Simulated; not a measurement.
**InRh: enthalpy under pressure, worked through**

All numbers below come from an electronic-structure code, DFT PBE, scalar-relativistic, plane waves, PAW. Run with 420 eV cutoff, 14×14×14 k-mesh, Gaussian smearing of 0.10 eV, no spin polarisation.

Starting point, cell and atoms relaxed:

```
In Rh
1.0
     3.23703    0.00000    0.00000
     0.00000    3.23703    0.00000
     0.00000    0.00000    3.23703
In Rh
1 1
Direct
  0.50000 0.50000 0.50000
  0.00000 0.00000 0.00000
```

Cell and atoms were relaxed at each target pressure within the start's symmetry (Pm-3m), at zero temperature; other phases can be more stable under pressure. H = E + PV with P the target; E is the free energy at the smearing used, whose derivative the pressure is, per atom and counted from zero pressure.

```
P (GPa) V (Å³/atom) E − E0 (meV) H − H0 (meV)
      0       16.959           0.0           0.0
      3       16.646           2.8         314.5
      8       16.181          18.5         826.5
     15       15.643          56.8        1521.3
     30       14.753         179.5        2941.9
     60       13.542         511.1        5582.3
```

Question: Thermodynamics gives dH/dP = V along a relaxed path. Integrate V over P by the trapezoid rule and compare with the computed enthalpies.

Answer: With 1 eV/Å³ = 160.22 GPa, each step adds the mean volume times ΔP / 160.22:
| P (GPa) | ∫V dP (meV) | H − H0 (meV) | difference (meV) |
| --- | --- | --- | --- |
| 3 | 314.6 | 314.5 | 0.1 |
| 8 | 826.9 | 826.5 | 0.4 |
| 15 | 1522.1 | 1521.3 | 0.8 |
| 30 | 2944.9 | 2941.9 | 3.1 |
| 60 | 5593.9 | 5582.3 | 11.6 |

V(P) curves upward, so the trapezoid rule runs high; integrating a smooth curve through the same points puts that excess at about 11.0 meV at 60 GPa, against the 11.6 meV found.

Question: At 60 GPa, how much of the enthalpy change is stored energy and how much is the PV term?

Answer: E rises by 511 meV/atom and PV is 60 × 13.542 / 160.22 = 5071 meV/atom, so PV makes 91 % of ΔH. So between rival structures at high pressure a small difference in volume can outweigh the difference in energy: 1 % of this volume is worth 50.7 meV/atom at this pressure.

Question: What bulk modulus do the lowest pressures give?

Answer: From the pressures that the runs reached, -3.02 GPa (17.322 Å³) and 2.95 GPa (16.646 Å³), B = −ΔP/Δln V = 5.97 / 0.0398 = 150 GPa, a mean over that range.

Time and hardware: 7 of the runs behind this (inputs of 2 atoms) took 15 to 29 s of wall time each (median 16 s), on one thread of Arm Neoverse V2 (where recorded). Of these: PBE cell relaxation, 29 s. Launch command of the longest: `dft run input.yaml --threads 1 --pin off --max-ram 2560MiB --backend cpu --events-out ev --progress --plain --runs-dir out`. Some hosts were shared, so the times are rough. The program was a development build.
